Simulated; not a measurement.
SiO2:

```
CELL_PARAMETERS angstrom
4.91656 0.00000 0.00000
-2.45828 4.25786 0.00000
0.00000 0.00000 5.43163
ATOMIC_POSITIONS crystal
Si 0.46880 0.00000 0.66667
Si 0.53120 0.53120 0.00000
Si 0.00000 0.46880 0.33333
O 0.73144 0.14454 0.45218
O 0.85546 0.58690 0.11885
O 0.41310 0.26856 0.78551
O 0.26856 0.41310 0.21449
O 0.58690 0.85546 0.88115
O 0.14454 0.73144 0.54782
```

The cell comes from a database or a generator and needn't be the stable form of this composition.

Base run:

| Property | Result |
| --- | --- |
| Program | unnamed code |
| Functional | BLYP |
| Potentials or basis | built-in PAW |
| Cutoff | 420 eV |
| Density cutoff | 1680 eV |
| k mesh | 6 × 6 × 5 |
| Occupations | fermi-dirac, width 0.05 eV |
| Spin | no spin polarisation |

Its results: band gap on the k mesh 6.01 eV, indirect (least direct gap 6.31 eV); pressure 7.0 GPa; largest force 0.268 eV/Å.

The run is repeated on the same cell with these changes: functional from BLYP to LDA. What comes out?

Band gap on the k mesh 5.71 eV, indirect (least direct gap 6.02 eV); pressure -1.9 GPa; largest force 0.057 eV/Å.

LDA binds more tightly than BLYP, so the same cell stands under less pressure.

Caveats: the PAW data sets come from PBE, with cores solved anew for the run's functional, which leaves a small shift of forces and pressure; the potentials were made for another functional, which shifts forces and pressure (some runs).

Not every run made on this cell is shown here.

Wall time of the runs with 9 atoms in the input: BLYP band structure, 9.7 s on 4 threads of Arm Neoverse V2; LDA band structure, 18 s on 4 threads of Arm Neoverse V1. Launch command: `dft run input.yaml --threads 4 --pin off --max-ram 11264MiB --backend cpu --events-out ev --progress --plain --runs-dir out`. Each time covers all that its run computed. The hosts were shared, and the program was a development build.
